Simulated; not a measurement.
All numbers below come from an electronic-structure code, DFT PBE, scalar-relativistic, plane waves, PAW. Settings: cutoff 420 eV, Γ-centred meshes spaced at most about 0.3 Å⁻¹, and about 0.25 Å⁻¹ or finer for metals (2π included), Gaussian smearing. Spin is collinear in cells that carry moments; the others ran without spin or lost their moments.

Each guess is relaxed in cell and atoms at zero pressure, on a coarse mesh first where it starts far from rest and then on a converged one. The steps can't lower the symmetry of the start, but it can rise. Energies are static (0 K, no zero-point motion).

Two unrelaxed guesses for Mn₃AlN:

A. (collinear spin from parallel moments)

```
Mn Al N
1.0
     2.81650    1.62611    2.43296
    -2.81650    1.62611    2.43296
     0.00000   -3.25221    2.43296
Mn Al N
3 1 1
Direct
  0.00000 0.00000 0.50000
  0.50000 0.00000 0.00000
  0.00000 0.50000 0.00000
  0.00000 0.00000 0.00000
  0.50000 0.50000 0.50000
```

B. (collinear spin from parallel moments)

```
Mn Al N
1.0
     4.17107    0.00000    0.00000
    -2.08553    3.61225    0.00000
     0.00000    0.00000    4.26314
Mn Al N
3 1 1
Direct
  0.50000 0.00000 0.50000
  0.00000 0.50000 0.50000
  0.50000 0.50000 0.50000
  0.00000 0.00000 0.50000
  0.00000 0.00000 0.00000
```

Question: Where do they end, and which end is lower?

Answer: A ends lower, by 227 meV/atom. A: R-3m at 13.4 Å³/atom → R-3m at 14.4 Å³/atom; B: P6/mmm at 12.8 Å³/atom → P6/mmm at 18.4 Å³/atom. Counting Al or Mn atoms around N (for each partner element, those within 1.25 times its shortest distance or 1.15 times the sum of covalent radii, where it is the nearest in units of that sum or under 1.3), the end of A has N 6 and the end of B has N 2. End of A. Conventional cell: a = 4.317 Å, c = 13.348 Å. Mn is surrounded by 2 N at 2.16 Å, 4 Mn at 2.16 Å and 2 Al at 2.55 Å; Al is surrounded by 6 Mn at 2.55 Å; N has 6 Mn at 2.16 Å. End of B. Conventional cell: a = 5.490 Å, c = 3.530 Å. Around Al lie 2 N at 1.76 Å and 6 Mn at 2.74 Å; around Mn lie 4 Mn at 2.74 Å, 2 Al at 2.74 Å, 4 N at 3.26 Å and 2 Mn at 3.53 Å; N is surrounded by 2 Al at 1.76 Å and 12 Mn at 3.26 Å.

Ends held by symmetry can be saddle points. Neither end is the lowest form computed: that has the antiperovskite type, space group Pm-3m (No. 221), is reached from a Materials Project cell and lies 1.21 eV/atom below the better end. Even the lowest of the cells shown lies +0.85 eV/atom against the elements. Another magnetic order may lie lower. Some types were kept out of the candidates beforehand, so the set may lack a known form.
